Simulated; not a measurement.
**In2O3 with Mn replacing In, one structure, two calculations**

Cell: a supercell of In2O3 (corundum type, R-3c) built from a structure deposited in the COD, with the ions relaxed around the defect (PBE).

```
Mn In O
1.0
    -5.48700   -3.16792    4.83667
     5.48700   -3.16792    4.83667
     0.00000    6.33584    4.83667
Mn In O
1 15 24
Direct
  0.35086 0.35162 0.35057
  0.85555 0.85597 0.35707
  0.85840 0.35758 0.85827
  0.35613 0.85801 0.85851
  0.14005 0.14488 0.14288
  0.63573 0.63724 0.14524
  0.64041 0.14370 0.63980
  0.14604 0.63797 0.63773
  0.64090 0.64229 0.64245
  0.14672 0.14564 0.63944
  0.14156 0.63708 0.14532
  0.63964 0.14364 0.14621
  0.85846 0.85727 0.85822
  0.36153 0.35867 0.86185
  0.35595 0.85918 0.35836
  0.85321 0.35706 0.35960
  0.60260 0.39850 0.75191
  0.10312 0.90020 0.74784
  0.09549 0.39525 0.24994
  0.59824 0.89547 0.24781
  0.74848 0.60321 0.39839
  0.26178 0.11437 0.39569
  0.24945 0.60070 0.89658
  0.74802 0.10190 0.90036
  0.39755 0.75426 0.60251
  0.90019 0.25022 0.60371
  0.89727 0.74669 0.10211
  0.39475 0.26408 0.11762
  0.39306 0.58158 0.26324
  0.89753 0.09981 0.25113
  0.90102 0.60139 0.74713
  0.39860 0.10548 0.75750
  0.26577 0.39878 0.57521
  0.74833 0.89823 0.60264
  0.74869 0.39671 0.10105
  0.25059 0.89802 0.10456
  0.59610 0.25414 0.39812
  0.10271 0.75460 0.39765
  0.10731 0.25480 0.89476
  0.60003 0.74710 0.89996
```

Atom numbers follow the list; atoms alike are taken as one site, whose name carries the number of the first.

First run. All values are calculated (DFT, PBE, plane waves and PAW, scalar-relativistic, collinear spin, 420 eV cutoff, Γ-centred 3×3×3 k-points, Fermi–Dirac smearing 0.01 eV), not measured. Start moments as typed (μB): 4 on each Mn, none on the rest.

```json
{"site": "Mn", "atom": "1", "V_zz (10²¹ V/m²)": "-6.18", "η": "0.32", "m (μB)": "3.14"}
{"site": "In7", "atom": "7", "V_zz (10²¹ V/m²)": "5.95", "η": "0.26", "m (μB)": "0.00"}
{"site": "In15", "atom": "15", "V_zz (10²¹ V/m²)": "7.24", "η": "0.56", "m (μB)": "0.00"}
{"site": "In16", "atom": "16", "V_zz (10²¹ V/m²)": "5.10", "η": "0.49", "m (μB)": "0.00"}
{"site": "O19", "atom": "19", "V_zz (10²¹ V/m²)": "-4.92", "η": "0.51", "m (μB)": "0.04"}
{"site": "O20", "atom": "20", "V_zz (10²¹ V/m²)": "-4.75", "η": "0.67", "m (μB)": "0.00"}
{"site": "O24", "atom": "24", "V_zz (10²¹ V/m²)": "-4.32", "η": "0.63", "m (μB)": "0.00"}
{"site": "O26", "atom": "26", "V_zz (10²¹ V/m²)": "-4.62", "η": "0.58", "m (μB)": "0.01"}
{"site": "O29", "atom": "29", "V_zz (10²¹ V/m²)": "-5.00", "η": "0.85", "m (μB)": "0.02"}
{"site": "O30", "atom": "30", "V_zz (10²¹ V/m²)": "-4.70", "η": "0.58", "m (μB)": "0.00"}
{"site": "O33", "atom": "33", "V_zz (10²¹ V/m²)": "-5.28", "η": "0.96", "m (μB)": "0.01"}
{"site": "O34", "atom": "34", "V_zz (10²¹ V/m²)": "-4.56", "η": "0.49", "m (μB)": "0.00"}
{"site": "O36", "atom": "36", "V_zz (10²¹ V/m²)": "-4.93", "η": "0.41", "m (μB)": "0.00"}
{"site": "O37", "atom": "37", "V_zz (10²¹ V/m²)": "-3.87", "η": "0.82", "m (μB)": "0.05"}
```

Second run. The same atoms and settings, except that the functional is r2SCAN and the cutoff is 500 eV.

Problem. Given the first result, estimate the second.

Solution. 

```
site  atom   V_zz     η  change of V_zz  m (μB)
  Mn     1  -7.66  0.43           -1.48    3.30
 In7     7   6.09  0.31           +0.14    0.00
In15    15   7.12  0.57           -0.12    0.00
In16    16   5.27  0.55           +0.17    0.00
 O19    19  -4.89  0.53           +0.03    0.04
 O20    20  -4.51  0.70           +0.24    0.00
 O24    24  -4.09  0.65           +0.23    0.00
 O26    26  -4.35  0.59           +0.27    0.01
 O29    29  -4.87  0.87           +0.13    0.01
 O30    30  -4.43  0.61           +0.27    0.00
 O33    33  -5.30  0.99           -0.02    0.00
 O34    34  -4.32  0.50           +0.24    0.00
 O36    36  -4.69  0.42           +0.24    0.00
 O37    37  -3.55  0.97           +0.32    0.06
```

The largest change of V_zz is on Mn, from -6.18 to -7.66. In per cent, |V_zz| changes by +24 on Mn, -2 to +3 on In, -8 to 0 on O (all sites that start above 2). Where |V_zz| stays above 0.1, η moves most on O37, from 0.82 to 0.97. The table leaves out 26 of the 40 sites, with |V_zz| up to 9.18; their tensors move by 0.25 at most along any direction. The statements above cover all sites. The absolute magnetisation of the cell goes from 4.1 to 4.3 μB.

The defect repeats with the cell of 40 atoms, so it feels its images: sites between two images don't show the values beside a lone defect, and zeros or small values of η there can come from the images' arrangement. In and O carry a gradient in the pure host already, so the values there aren't the defect's effect alone. The defect cell has no gap above 0.1 eV on its mesh, so the values can hang on the smearing and the k-mesh. Without spin–orbit coupling (the program notes it for In) the gradients can shift by some per cent, and by up to a factor of two as the program warns.
For the first run: The centre was started off its lattice site, so that it could distort. The cell keeps the host's lattice, and with the defect in it the PBE pressure is 6 GPa.
For the second run: The program didn't check the stability of this electronic state in full, so a lower one may lie near.

Of two timed runs behind this (inputs of 40 atoms), the shorter needed 11 min of wall time and the longer 40 min, on 4 threads of Arm Neoverse V1. Launch command: `dft run input.yaml --threads 4 --pin off --max-ram 10240MiB --backend cpu --events-out ev --progress --plain --runs-dir out`. The machines were shared, so the times are rough. The program was a development build.
